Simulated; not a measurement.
## NaCrO2 under changes of volume

One of the cells (10.175 Å³/atom); the others are scaled copies at fixed shape and fractional positions:

```
CELL_PARAMETERS angstrom
1.49540 0.86337 5.25411
-1.49540 0.86337 5.25411
0.00000 -1.72674 5.25411
ATOMIC_POSITIONS crystal
Cr 0.00000 0.00000 0.00000
Na 0.50000 0.50000 0.50000
O 0.73280 0.73280 0.73280
O 0.26720 0.26720 0.26720
```

The cell is a database's computed one.

| Item | Value |
| --- | --- |
| Program | unnamed code |
| Functional | PBEsol |
| Potentials or basis | built-in PAW |
| Cutoff | 420 eV (not typed: the program's choice for these potentials) |
| k mesh | 10 × 10 × 10 |
| Occupations | fermi-dirac, width 0.05 eV |
| Spin | collinear spin, ferromagnetic start |
| Starting moments | [3.0, 0.0, 0.0, 0.0] μB |

```tsv
volume (Å³/atom)	energy over the lowest point (meV/atom)	pressure (GPa)	gap on the mesh (eV)	largest force (eV/Å)
9.565	?	?	?	?
9.768	4.22	5.3	1.04	0.010
9.972	0.00	1.5	1.11	0.168
10.175	0.36	-1.9	1.18	0.331
10.379	4.80	-5.0	1.24	0.481
10.582	12.90	-7.7	1.30	0.618
10.786	24.28	-10.2	1.36	0.744
```

Q: What does the run at 9.565 Å³/atom give?

A: Energy over the lowest point 13.57 meV/atom; pressure 9.5 GPa; gap on the mesh 0.97 eV; largest force 0.203 eV/Å.

Worked out: A Birch-Murnaghan fit of order 3 (a polynomial in V^(-2/3)) to the other rows has its minimum at 10.06 Å³/atom with B0 = V·E''(V) = 170 GPa and B' = 4.5 at fixed shape and positions, which overstates the stiffness. It gives 13.53 meV/atom at 9.565 Å³/atom, against the run's 13.57, and -dE/dV = 9.5 GPa, against 9.5. A straight line through the other rows of the gap, of slope 3.22 eV per unit of ln V, extrapolates to 0.98 eV, against the run's 0.97.

Energies are extrapolated to zero smearing.

Caveats: a cell with one magnetic atom can't hold antiferromagnetic order, which such compounds often take; the PAW data sets come from PBE, with cores solved anew for the run's functional, which leaves a small shift of forces and pressure.

A mesh can miss the band edges.

Timing: 7 timed runs behind this (PBEsol single point; inputs of 4 atoms) needed 6.3 to 13 s of wall time each (median 10 s), on 2 threads of Intel Xeon at 2.7 GHz. Launch command: `dft run input.yaml --threads 2 --pin off --max-ram 5632MiB --backend cpu --events-out ev --progress --plain --runs-dir out`. The hosts were shared with other jobs. The program was a development build.
